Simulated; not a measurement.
**BeS: the effect of functional**

BeS:

```
CELL_PARAMETERS angstrom
0.00000 2.40872 2.40872
2.40872 0.00000 2.40872
2.40872 2.40872 0.00000
ATOMIC_POSITIONS crystal
S 0.75000 0.75000 0.75000
Be 0.00000 0.00000 0.00000
```

The cell isn't the ideal one: volume scaled by 0.98.

Alike in all runs:

```yaml
Program: an electronic-structure code
Task: single point
Potentials_or_basis: all-electron LAPW, scalar-relativistic
Basis_error_allowed: 0.001 eV/atom
k_mesh: 9 × 9 × 9
Occupations: fermi-dirac, width 0.05 eV
Spin: no spin polarisation
```

```csv
functional,cutoff,gap on the mesh (eV),pressure (GPa)
LDA,229 eV (chosen from the basis error),2.95,-1.3
PBEsol,228 eV (chosen from the basis error),2.98,1.2
r2SCAN,228 eV (chosen from the basis error),?,?
```

Task: What does the run with functional r2SCAN give?

Result: gap on the mesh 3.62 eV; pressure 3.3 GPa.

Caveats: an odd mesh through Γ misses points on the zone boundary, where band edges often lie.

Time and hardware: 3 timed runs behind this (inputs of 2 atoms) took 11 to 15 s of wall time each, on one thread of Intel Xeon at 2.5 GHz (Skylake/Cascade Lake). The hosts were shared, and the program was a development build.
